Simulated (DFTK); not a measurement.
# HgS under changes of volume

One of the cells (25.047 Å³/atom); the others are scaled copies at fixed shape and fractional positions:

```
CELL_PARAMETERS angstrom
0.00000 2.92585 2.92585
2.92585 0.00000 2.92585
2.92585 2.92585 0.00000
ATOMIC_POSITIONS crystal
Hg 0.00000 0.00000 0.00000
S 0.75000 0.75000 0.75000
```

Measurements of this composition are mostly on another form, of space group No. 152.

```yaml
Program: DFTK 0.8.2
Functional: PBEsol
Potentials_or_basis: dojo.nc.sr.pbesol.v0_4_1.standard.upf (PBEsol)
Cutoff: 1061 eV
k_mesh: 8 × 8 × 8
Occupations: fermi-dirac, width 0.05 eV
Spin: no spin polarisation
```

| volume (Å³/atom) | energy over the lowest point (meV/atom) | pressure (GPa) |
| --- | --- | --- |
| 23.544 | 27.23 | 5.3 |
| 24.045 | 13.38 | 3.6 |
| 24.546 | 4.59 | 2.1 |
| 25.047 | 0.29 | 0.7 |
| 25.548 | 0.00 | -0.5 |
| 26.049 | ? | ? |
| 26.550 | 9.69 | -2.5 |

Task: What does the run at 26.049 Å³/atom give?

Result: Energy over the lowest point 3.26 meV/atom; pressure -1.6 GPa.

Worked out: A Birch-Murnaghan fit of order 3 (a polynomial in V^(-2/3)) to the other rows has its minimum at 25.33 Å³/atom with B0 = V·E''(V) = 60 GPa and B' = 4.9. It gives 3.26 meV/atom at 26.049 Å³/atom, against the run's 3.26, and -dE/dV = -1.6 GPa, against -1.6.

Energies are extrapolated to zero smearing.

Cost: 7 timed runs behind this (PBEsol single point; inputs of 2 atoms) took 92 s to 1.7 min of wall time each (median 97 s), on one thread of Intel Xeon Platinum 8559C (Emerald Rapids). Launch command: `julia --threads=1 run.jl`. The hosts were shared, so the times are rough.
